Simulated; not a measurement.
Runs of the program on LuCuS2. The structure is trigonal, space group P3m1 (No. 156). Conventional cell: a = 3.830 Å, b = 3.830 Å, c = 6.066 Å, α = 90.00°, β = 90.00°, γ = 120.00°. Lu (site symmetry 3m) is surrounded by 6 S at 2.61 to 2.74 Å. Around Cu (site symmetry 3m) lie 4 S at 2.28 to 2.34 Å. Around S (site symmetry 3m) lie 3 Cu at 2.34 Å. S (site symmetry 3m) is surrounded by 1 Cu at 2.28 Å and 3 Lu at 2.61 Å. The cell comes from a database or a generator and needn't be the stable form of this composition.

```csv
share of exact exchange,gap on the mesh (eV),pressure (GPa),largest force (eV/Å)
0.2,(c),2.5,0.07
0.05,1.62,2.3,(a)
0.1,1.83,2.3,(b)
0.15,2.04,2.4,0.04
```

Alike in all rows: task single point; level HSE06 form with a typed share of exact exchange; potentials or basis built-in PAW; no spin polarisation; cell as given; k mesh 4 × 4 × 3; cutoff (eV) 420; smearing fermi-dirac 0.05 eV; the mesh is coarse, so values aren't converged.

**Question.** Estimate the missing entries.

**Answer.** (a) 0.10; (b) 0.06; (c) 2.26.

Caveats: all runs use coarse meshes; odd divisions of the mesh miss points on the zone boundary, where band edges often lie, so the gap on the mesh can be too wide; spin-orbit coupling is left out, which moves the levels of the heavy elements; the PAW data sets come from PBE, with cores solved anew for the run's functional, which leaves a small shift of forces and pressure; the thresholds are loose for stress.

A k mesh can miss the band edges, and the runs leave out spin-orbit coupling on Lu.

Run times: 4 timed runs behind this (inputs of 4 atoms) took 28 to 35 s of wall time each, on 2 threads of Intel Xeon Platinum 8223CL (Skylake/Cascade Lake). Launch command: `dft run input.yaml --threads 2 --pin off --max-ram 5632MiB --backend cpu --events-out ev --progress --plain --runs-dir out`. The hosts were shared with other jobs. The program was a development build.
